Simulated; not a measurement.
## Na3InCl6: field gradients at two levels of theory

Cell: a Materials Project structure (computed, not necessarily an observed phase).

Space group P-31c (No. 163); a = 6.8924, c = 12.3946 Å, γ = 120.00°.

```
site  Wyckoff  site symmetry       x       y       z
 Na1       4f            3..  0.3333  0.6667  0.0394
 Na3       2a            3.2  0.0000  0.0000  0.7500
  In       2d            3.2  0.3333  0.6667  0.7500
  Cl      12i              1  0.3630  0.0461  0.1283
```

One atom of each set is listed.

First run. The numbers come from a DFT calculation (PBE, plane waves and PAW, scalar-relativistic, 420 eV cutoff, Γ-centred 5×5×3 k-points, Fermi–Dirac smearing 0.02 eV).

```tsv
site	V_zz (10²¹ V/m²)	η
Na1	0.21	0.00
Na3	0.11	0.00
In	-1.13	0.00
Cl	11.12	0.23
```

Second run. The same atoms and settings, except that the functional is r2SCAN and the cutoff is 500 eV.

Question: Given the first result, estimate the second.

Answer: 

```tsv
site	V_zz	η	change of V_zz
Na1	0.24	0.00	+0.03
Na3	0.10	0.00	-0.01
In	-1.10	0.00	+0.03
Cl	10.45	0.21	-0.67
```

The largest change of V_zz is on Cl, from 11.12 to 10.45. In per cent, |V_zz| changes by -3 on In, -6 on Cl (all sites that start above 0.5).

Without spin–orbit coupling (the program notes it for In) the gradients can shift by some per cent, and by up to a factor of two, as the program warns.

Of two timed runs behind this (inputs of 20 atoms), the shorter took 49 s of wall time and the longer 76 s, on one thread of Intel Xeon Platinum 8488C (Sapphire Rapids). Launch command: `dft run input.yaml --threads 1 --pin off --max-ram 2560MiB --backend cpu --events-out ev --progress --plain --runs-dir out`. The hosts were shared with other jobs. The program was a development build.
